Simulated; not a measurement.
Wanted: the native input for a run.

| Property | Result |
| --- | --- |
| Task | band structure |
| Functional | LDA |
| Potentials or basis | built-in PAW |
| Cutoff | 420 eV (not typed: the program's choice for these potentials) |
| k mesh | 8 × 8 × 4 |
| Occupations | fermi-dirac, width 0.05 eV |
| Spin | no spin polarisation |
| Path | [["G", "M", "K", "G", "A", "L", "H", "A"], ["L", "M"], ["K", "H"]] |
| Points for each segment of the path | 14 |

The system is SiTe2.

```xyz
3
Lattice="3.8005 0.0000 0.0000 -1.9002 3.2913 0.0000 0.0000 0.0000 7.0791" Properties=species:S:1:pos:R:3 pbc="T T T"
Te    1.9002    1.0971    1.6041
Te    0.0000    2.1942    5.4750
Si    0.0000    0.0000    0.0000
```

The cell comes from a database or a generator and needn't be the stable form of this composition.

The input as run:

input.yaml

```yaml
crystal:
  lattice:
    - [3.8004703723, 0.0, 0.0]
    - [-1.9002351861, 3.2913038887, 0.0]
    - [0.0, 0.0, 7.0790864]
  atoms:
    - { symbol: Te, position: [0.6666666667, 0.3333333333, 0.2265916] }
    - { symbol: Te, position: [0.3333333333, 0.6666666667, 0.7734084] }
    - { symbol: Si, position: [0.0, 0.0, 0.0] }
hamiltonian:
  xc: lda
  pseudopotentials: { kind: paw }
kpoints:
  mp_grid: { grid: [8, 8, 4] }
  band_path:
    path:
      - [[0.0, 0.0, 0.0], [0.5, 0.0, 0.0], [0.3333333333, 0.3333333333, 0.0], [0.0, 0.0, 0.0], [0.0, 0.0, 0.5], [0.5, 0.0, 0.5], [0.3333333333, 0.3333333333, 0.5], [0.0, 0.0, 0.5]]
      - [[0.5, 0.0, 0.5], [0.5, 0.0, 0.0]]
      - [[0.3333333333, 0.3333333333, 0.0], [0.3333333333, 0.3333333333, 0.5]]
    npoints: 14
scf:
  occupations: { method: fermi_dirac, width: 0.05 }
  n_extra_bands: 7
output:
  forces: true
  stress: true
  eigenvalues: true
  fatbands: true
  write_density: true
  write_potential: true
  elf: true
  volumetric_format: npy
```

Potentials or basis: built-in PAW.

The run is started by

```console
$ dft run input.yaml --threads 2 --pin off --max-ram 5632MiB --backend cpu --events-out ev --progress --plain --runs-dir out
```

It gave:

```yaml
Pressure: -2.6 GPa
Band_gap_on_the_k_mesh: none (metal or under the smearing width)
```

Caveat: spin-orbit coupling is left out, which moves the levels of the heavy elements; the PAW data sets come from PBE, with cores solved anew for the run's functional, which leaves a small shift of forces and pressure.

Wall time 6.7 s on 2 threads of AMD EPYC 7R43 64-Core Processor (Zen 3) (shared host), peak memory 0.47 GiB.
